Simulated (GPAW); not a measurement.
# MgTe (P6_3mc) in GPAW: reference runs

How does MgTe come out in PBE? The cell is run as given.

Program: GPAW 26.7.0. These are calculated values, not measurements. Logs are shortened: lines on timing, memory, paths and dates and some standing lists are left out, and cuts for length are marked. The log counts tension as positive stress, the text compression.

### Step 1. Starting point

It takes space group P6_3mc (No. 186, hexagonal). Conventional cell: a = 4.520 Å, b = 4.520 Å, c = 7.330 Å, α = 90.00°, β = 90.00°, γ = 120.00°. Te (site symmetry 3m) has 4 Mg at 2.74 to 2.82 Å as nearest neighbours. Around Mg (site symmetry 3m) lie 4 Te at 2.74 to 2.82 Å.

### Step 2. Single point, PBE

File run.py:

```python
from ase import Atoms
from ase.dft.bandgap import bandgap
from ase.io import write
from ase.units import Bohr, GPa
from gpaw import GPAW, PW
from gpaw.elf import elf_from_dft_calculation

atoms = Atoms(['Te', 'Te', 'Mg', 'Mg'],
              cell=[[4.52, 0.0, 0.0],
                    [-2.26, 3.9144348251, 0.0],
                    [0.0, 0.0, 7.33]],
              scaled_positions=[[0.6666666667, 0.3333333333, 0.885],
                                [0.3333333333, 0.6666666667, 0.385],
                                [0.6666666667, 0.3333333333, 0.5],
                                [0.3333333333, 0.6666666667, 0.0]],
              pbc=True)

calc = GPAW(mode=PW(800),
            xc='PBE',
            kpts={'size': (7, 7, 4), 'gamma': True},
            occupations={'name': 'fermi-dirac', 'width': 0.05},
            nbands=28,
            convergence={'density': 1e-05, 'energy': 1e-05},
            maxiter=150,
            txt='gpaw.txt')
atoms.calc = calc
energy = atoms.get_potential_energy()
forces = atoms.get_forces()
stress = atoms.get_stress()
calc.write('gs.gpw')
write('result.traj', atoms)
print(f'Energy: {energy:.6f} eV')
print('Forces (eV/A):')
print(forces.round(4))
print('Stress (GPa):', (stress / GPa).round(3))
print('Fermi level:', round(calc.get_fermi_level(), 4), 'eV')
print(f'Gap: {bandgap(calc)[0]:.4f} eV, direct: {bandgap(calc, direct=True)[0]:.4f} eV')

# fields on the real-space grid
write('density.cube', atoms, data=calc.get_pseudo_density() * Bohr**3)
write('potential.cube', atoms, data=calc.get_electrostatic_potential())
write('elf.cube', atoms, data=elf_from_dft_calculation(calc).data)
```

Potentials or basis: GPAW PAW data sets (gpaw-data 1.2.1), pw.

On the command line:

```sh
$ OMP_NUM_THREADS=1 python run.py
```

gpaw.txt:

```text
__  _  _
 | _ |_)|_||  |
 |__||  | ||/\| - 26.7.0

Input parameters:
  mode=PW(ecut=800.0),
  convergence={'density': 1e-05, 'energy': 1e-05},
  kpts=MonkhorstPack(size=(7, 7, 4), gamma=True),
  maxiter=150,
  nbands=28,
  occupations=Occupations(name='fermi-dirac', width=0.05),
  xc=XC(name='PBE')

Diagonalizing LCAO Hamiltonian
Converting LCAO to pw mode

            Te

        Te  Mg

        Mg

Atoms  # Å, Bohr magnetons
|   | symbol |         x |        y |        z |    initial magnetic moments |
|---|--------|-----------|----------|----------|-----------------------------|
| 0 |     Te |  2.260000 | 1.304812 | 6.487050 | ( 0.0000,  0.0000,  0.0000) |
| 1 |     Te | -0.000000 | 2.609623 | 2.822050 | ( 0.0000,  0.0000,  0.0000) |
| 2 |     Mg |  2.260000 | 1.304812 | 3.665000 | ( 0.0000,  0.0000,  0.0000) |
| 3 |     Mg | -0.000000 | 2.609623 | 0.000000 | ( 0.0000,  0.0000,  0.0000) |

Unit cell  # Å
| periodic |         x |        y |        z |  lengths |     angles |
|----------|-----------|----------|----------|----------|------------|
|      yes |  4.520000 | 0.000000 | 0.000000 | 4.520000 |  90.000000 |
|      yes | -2.260000 | 3.914435 | 0.000000 | 4.520000 |  90.000000 |
|      yes |  0.000000 | 0.000000 | 7.330000 | 7.330000 | 120.000000 |

Number of symmetries: 6
Symmetry operations  # r_c * U_cc + t_c -> r_c
|   | kind |            matrix            |
|---|------|------------------------------|
| 0 |  σ   |  1, 1, 0,  0,-1, 0,  0, 0, 1 |
| 1 |  E   |  1, 0, 0,  0, 1, 0,  0, 0, 1 |
| 2 |  C3  |  0, 1, 0, -1,-1, 0,  0, 0, 1 |
| 3 |  σ   |  0,-1, 0, -1, 0, 0,  0, 0, 1 |
| 4 |  σ   | -1, 0, 0,  1, 1, 0,  0, 0, 1 |
| 5 |  C3  | -1,-1, 0,  1, 0, 0,  0, 0, 1 |

BZ-sampling:
  Number of BZ points: 196
  Number of IBZ points: 28

  Monkhorst-Pack size: [7, 7, 4]
  Monkhorst-Pack shift: [0.0, 0.0, 0.125]

K-points  # in reciprocal-cell coordinates
|     |                                coordinates |     weight |
|-----|--------------------------------------------|------------|
|   0 | (  0.00000000,   0.00000000,   0.00000000) | 0.00510204 |
|   1 | (  0.00000000,   0.00000000,   0.25000000) | 0.01020408 |
|   2 | (  0.00000000,   0.00000000,   0.50000000) | 0.00510204 |
|   3 | (  0.14285714,   0.00000000,  -0.25000000) | 0.03061224 |
|   4 | (  0.14285714,   0.00000000,   0.00000000) | 0.03061224 |
|   5 | (  0.14285714,   0.00000000,   0.25000000) | 0.03061224 |
|   6 | (  0.14285714,   0.00000000,   0.50000000) | 0.03061224 |
|   7 | (  0.28571429,  -0.14285714,   0.00000000) | 0.03061224 |
|   8 | (  0.28571429,  -0.14285714,   0.25000000) | 0.06122449 |
|   9 | (  0.28571429,  -0.14285714,   0.50000000) | 0.03061224 |
| ... |                                            |            |
|  27 | (  0.42857143,   0.42857143,   0.50000000) | 0.03061224 |

Plane wave coefficients: 6696
Cutoff: 800.0 eV

Spin-components: 1 (collinear spins)
Bands:           28
Projectors:      20
Spin-degeneracy: 2
Datatype:        complex128

Parallelization:
  kpt:    1
  domain: 1
  band:   1

Density:
  Valence electrons: 32.0
  Components: 1
  Grid points: [30 30 48]
  Charge: 0.0  # |e|

Potential:
  Grid points: [30 30 48]

species:
  Te:
    name:    Tellurium
    Z:       52.0
    valence: 6
    core:    46
    charge:  0.0  # [|e|]
    compensation charges:
      type: gauss
      rc: 0.36  # [Å]
      lmax: 2
    cutoffs:
      filter: 2.09  # [Å]
      core: 3.17  # [Å]
    projectors
    | kind |    occ | energy [eV] | rcut [Å] |
    |------|--------|-------------|----------|
    |   5s |  2.000 |     -15.089 |    1.180 |
    |   5p |  4.000 |      -5.955 |    1.196 |
    |    s |        |      12.123 |    1.180 |
    |    p |        |      21.256 |    1.196 |
    |    d |        |       0.000 |    1.238 |

    Using partial waves for Te as LCAO basis

  Mg:
    name:    Magnesium
    Z:       12.0
    valence: 10
    core:    2
    charge:  0.0  # [|e|]
    compensation charges:
      type: gauss
      rc: 0.33  # [Å]
      lmax: 2
    cutoffs:
      filter: 1.86  # [Å]
      core: 0.54  # [Å]
    projectors
    | kind |    occ | energy [eV] | rcut [Å] |
    |------|--------|-------------|----------|
    |   2s |  2.000 |     -79.840 |    1.090 |
    |   3s |  2.000 |      -4.705 |    1.090 |
    |   2p |  6.000 |     -46.613 |    1.085 |
    |   3p |  0.000 |      -1.330 |    1.085 |
    |    d |        |       0.000 |    1.037 |

    Using partial waves for Mg as LCAO basis

Reference energy: -380480.656645  # eV

eigensolver:
  PPCG
  Converge bands: occupied
  niter=2

density mixing:
  MSR1-Mixer
  Pratt-step length: 0.05
  Maximum mixing coefficient: 0.75
  Old densities: 10
  SVD Regularization: 0.005
  Good broyden scale: 1.0
  Trust region scale: 1.0
  Backstep threshold: 4.0
  History deletion threshold: 6.0
  Fourier metric: weight=20.0, sigma=0.015

occupation numbers:
  Fermi-Dirac:
    width: 0.0500  # eV

poisson solver:
  ecut: 6400.0  # eV

xc functional:
  name: PBE with 2 nearest neighbor stencil

convergence criteria:
[... 6 lines left out ...]
|iter     | |      energy | eigst |  dens |
|---------|-|-------------|-------|-------|
|iter:   1| |  -13.336053 | +0.19 |       |
|iter:   2| |  -13.292672 | -1.71 | -1.18 |
|iter:   3| |  -13.094213 | -1.60 | -1.22 |
|iter:   4| |  -13.106752 | -2.79 | -1.80 |
|iter:   5| |  -13.109085 | -3.49 | -2.29 |
|iter:   6| |  -13.109152 | -5.00 | -3.15 |
|iter:   7| |  -13.109157c| -5.96 | -3.76 |
|iter:   8| |  -13.109157c| -7.23 | -4.59 |
|iter:   9| |  -13.109157c| -7.59c| -4.83 |
|iter:  10| |  -13.109157c| -8.24c| -5.42c|

Converged in 10 steps
Energy contributions relative to reference atoms: (reference = -380480.656645)

Energy contributions:
  Kinetic:          27.609512
  Coulomb:         -25.081425
  Zero:              0.363033
  External:          0.000000
  Xc:              -16.000278
  Entropy:          -0.000000
  Spinorbit:         0.000000
  ----------------------------
  Free energy:     -13.109157
  Extrapolated:    -13.109157

dipole moment: (-0.000065, -0.000111, -4.180285)  # |e|*Ang

Fermi level: 3.485
Eigenvalues  # (at kpt = [0.000, 0.000, 0.000])
| band index |      eig [eV] | occ [0-2] |
|------------|---------------|-----------|
|          0 |       -72.764 |     2.000 |
|        ... |               |           |
|          8 |        -7.938 |     2.000 |
|          9 |        -7.280 |     2.000 |
|         10 |        -0.914 |     2.000 |
|         11 |         1.838 |     2.000 |
|         12 |         1.838 |     2.000 |
|         13 |         2.341 |     2.000 |
[... 8 lines left out ...]
|         22 |         8.682 |     0.000 |
|         23 |         9.732 |     0.000 |
|        ... |               |           |
|         27 |        11.620 |     0.000 |

Gap: 2.573 eV
Transition (v -> c):
  (s=0, k=0, n=15, [0.00, 0.00, 0.00]) -> (s=0, k=0, n=16, [0.00, 0.00, 0.00])
No difference between direct/indirect transitions

Forces  # eV/Ang
|        x |        y |        z |
|----------|----------|----------|
|  0.00000 |  0.00000 | -0.23451 |  # Te   0
| -0.00000 |  0.00000 | -0.23450 |  # Te   1
|  0.00000 |  0.00000 |  0.23447 |  # Mg   2
| -0.00000 | -0.00000 |  0.23456 |  # Mg   3

Stress tensor  # eV/Ang^3
|         x |         y |         z |
|-----------|-----------|-----------|
| -0.017606 |  0.000000 |  0.000000 |
|  0.000000 | -0.017606 |  0.000000 |
|  0.000000 |  0.000000 | -0.009010 |

# Writing to gs.gpw (mode='')
```

It took 78 s on 1 thread of Intel Xeon Platinum 8259CL at 2.50GHz (Skylake/Cascade Lake), shared host; peak memory 0.33 GiB.

What came out:

```yaml
Free_energy: -13.1092 eV
Pressure: 2.4 GPa
Largest_force: 0.235 eV/Å
Band_gap_on_the_k_mesh: 2.57 eV, direct
```

Forces in eV/Å, atoms in the order of the input:
```
Te   0.000  0.000 -0.235
Te   0.000  0.000 -0.235
Mg   0.000  0.000  0.234
Mg   0.000  0.000  0.235
```

Stress tensor (GPa, compression positive):
```
2.82 0.00 0.00
0.00 2.82 0.00
0.00 0.00 1.44
```

Levels at points of the mesh, in eV from the valence-band top:
| k point | band 14 | band 15 | band 16 | band 17 | band 18 | band 19 |
| --- | --- | --- | --- | --- | --- | --- |
| (0.00, 0.00, 0.00) | -0.15 | -0.15 | 0.00 | 2.57 | 2.92 | 5.22 |
| (0.00, 0.00, 0.50) | -0.42 | -0.42 | -0.42 | 3.46 | 3.46 | 5.47 |

Caveat: spin-orbit coupling is left out, which moves the levels of the heavy elements.
